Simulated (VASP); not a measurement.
Si2N2O: relaxation of cell and atoms with LDA

Si2N2O:

```
CELL_PARAMETERS angstrom
4.44486 -2.75206 0.00000
4.44486 2.75206 0.00000
0.00000 0.00000 4.85861
ATOMIC_POSITIONS crystal
Si 0.02668 0.32759 0.27070
Si 0.97332 0.67241 0.77070
Si 0.32759 0.02668 0.77070
Si 0.67241 0.97332 0.27070
N 0.09564 0.34288 0.61502
N 0.90436 0.65712 0.11502
N 0.34288 0.09564 0.11502
N 0.65712 0.90436 0.61502
O 0.79128 0.20872 0.22129
O 0.20872 0.79128 0.72129
```

The cell comes from a database or a generator and needn't be the stable form of this composition.

```json
{"Program": "VASP 6.6.1", "Task": "relaxation of cell and atoms", "Functional": "LDA", "Potentials or basis": "VASP PAW LDA potentials, release 64 (Si, N, O)", "Cutoff": "600 eV", "k mesh": "4 × 4 × 4", "Occupations": "gaussian, width 0.02 eV", "Spin": "no spin polarisation", "Further INCAR settings": "ALGO = Normal; EDIFF = 1e-07; IBRION = 2; EDIFFG = -0.005; NSW = 90; ISIF = 3"}
```

```json
{
 "Relaxed volume": "11.76 Å³/atom",
 "Relaxed cell": "a = 5.214 Å, b = 5.214 Å, c = 4.835 Å, α = 90.00°, β = 90.00°, γ = 63.50°",
 "Space group after relaxing (to 0.05 Å)": "Cmc2_1 (No. 36)",
 "Energy gained by relaxing": "0.8 meV/atom",
 "Ionic steps": "20",
 "Pressure after relaxing": "0.0 GPa",
 "Largest force after relaxing": "0.005 eV/Å",
 "Band gap on the k mesh": "4.99 eV, direct"
}
```

Forces in eV/Å, atoms in the order of the input:
```
Si  -0.003  0.004  0.001
Si   0.003 -0.004  0.001
Si  -0.003 -0.004  0.001
Si   0.003  0.004  0.001
N   -0.002 -0.003 -0.001
N    0.002  0.003 -0.001
N   -0.002  0.003 -0.001
N    0.002 -0.003 -0.001
O    0.000  0.004  0.001
O    0.000 -0.004  0.001
```

The path:
```csv
step,energy change (eV),largest force (eV/Å),pressure (GPa),volume (Å³)
1,0.0000,0.0556,-2.04,118.87
2,0.0065,0.1389,2.93,116.28
3,-0.0073,0.0399,0.00,117.77
4,-0.0073,0.0410,0.04,117.75
5,-0.0073,0.0647,0.04,117.72
6,-0.0074,0.0290,0.04,117.73
7,-0.0076,0.0200,-0.03,117.75
8,-0.0076,0.0264,-0.07,117.77
9,-0.0077,0.0130,-0.03,117.74
10,-0.0077,0.0131,-0.03,117.74
11,-0.0077,0.0122,0.01,117.70
12,-0.0077,0.0151,0.05,117.67
13,-0.0077,0.0094,0.03,117.68
14,-0.0078,0.0103,0.01,117.68
15,-0.0078,0.0126,0.00,117.68
16,-0.0078,0.0093,-0.02,117.68
17,-0.0078,0.0118,-0.05,117.69
18,-0.0078,0.0081,-0.04,117.67
19,-0.0078,0.0095,0.00,117.64
20,-0.0078,0.0048,0.01,117.62
```

Final structure:
```
CELL_PARAMETERS angstrom
4.43342 -2.74353 0.00000
4.43342 2.74353 0.00000
0.00000 0.00000 4.83524
ATOMIC_POSITIONS crystal
Si 0.02643 0.32749 0.27096
Si 0.97357 0.67251 0.77096
Si 0.32749 0.02643 0.77096
Si 0.67251 0.97357 0.27096
N 0.09507 0.34271 0.61582
N 0.90493 0.65729 0.11582
N 0.34271 0.09507 0.11582
N 0.65729 0.90493 0.61582
O 0.79088 0.20912 0.21917
O 0.20912 0.79088 0.71917
```

Levels at points of the mesh, in eV from the valence-band top:
| k point | band 22 | band 23 | band 24 | band 25 | band 26 | band 27 |
| --- | --- | --- | --- | --- | --- | --- |
| (0.00, 0.00, 0.00) | -1.10 | -0.85 | 0.00 | 4.99 | 6.34 | 6.43 |
| (0.50, 0.00, 0.00) | -1.34 | -0.74 | -0.44 | 6.71 | 6.75 | 6.94 |
| (0.50, 0.50, 0.00) | -1.01 | -0.50 | -0.27 | 6.31 | 6.52 | 7.07 |
| (0.00, 0.00, 0.50) | -1.51 | -0.22 | -0.22 | 5.78 | 5.78 | 6.38 |
| (0.50, 0.00, 0.50) | -1.51 | -0.72 | -0.72 | 6.75 | 6.75 | 6.89 |
| (0.50, 0.50, 0.50) | -1.62 | -0.66 | -0.66 | 6.03 | 6.03 | 6.91 |

Run time: 7 min on 1 thread of Intel(R) Xeon(R) 6975P-C (Granite Rapids) (shared host), peak memory 0.25 GiB.
